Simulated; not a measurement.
# YNi₂P₂, a database entry at a rescaled volume

```
P Ni Y
1.0
     0.00000    3.90413    0.00000
     3.90413    0.00000    0.00000
     1.95206    1.95206   -4.72056
P Ni Y
2 2 1
Direct
  0.37500 0.37500 0.25000
  0.62500 0.62500 0.75000
  0.75000 0.25000 0.50000
  0.25000 0.75000 0.50000
  0.00000 0.00000 0.00000
```

Single point with PBE, no spin polarisation. Cutoff 420 eV, PAW datasets, 9×9×9 Γ-centred k mesh, fermi-dirac filling (width 0.1 eV).

Q: Which atom feels the largest force, and which way?

A: The largest is on P1 (and as large on other atoms): 0.12 eV/Å, components (0.00, 0.00, 0.12). It makes 121° with the line to a nearest neighbour, Ni3 at 2.28 Å.

Q: Is it stable against the elements?

A: -1.03 eV an atom against the elements' usual phases (free molecules for gases, crystals otherwise, with no correction for O₂ or N₂), so it is bound against them; other compounds may still compete. Relaxing would lower it.

Q: What does the stress say?

A: The pressure is -2.0 GPa (compression positive), so with the atoms held at these fractions the cell would first shrink.

Q: What happens at the Fermi level?

A: It is a metal, with about 1.7 states/eV a cell as the mean within 0.25 eV of the Fermi level, mostly Ni d (47 %), P p (24 %) and Y d (20 %).

Q: Which element gives electrons and which takes them?

A: Bader charges in e: Y +1.66, Ni -0.06, P -0.77. In the mean Y gives up most and P takes most.

Origin: a database entry at a rescaled volume. Caveats: no spin polarisation, so a magnetic state may lie lower.

Run time: the run behind this (5 atoms in its input) took 44 s (wall time) on one thread (processor not recorded). The program was a development build.
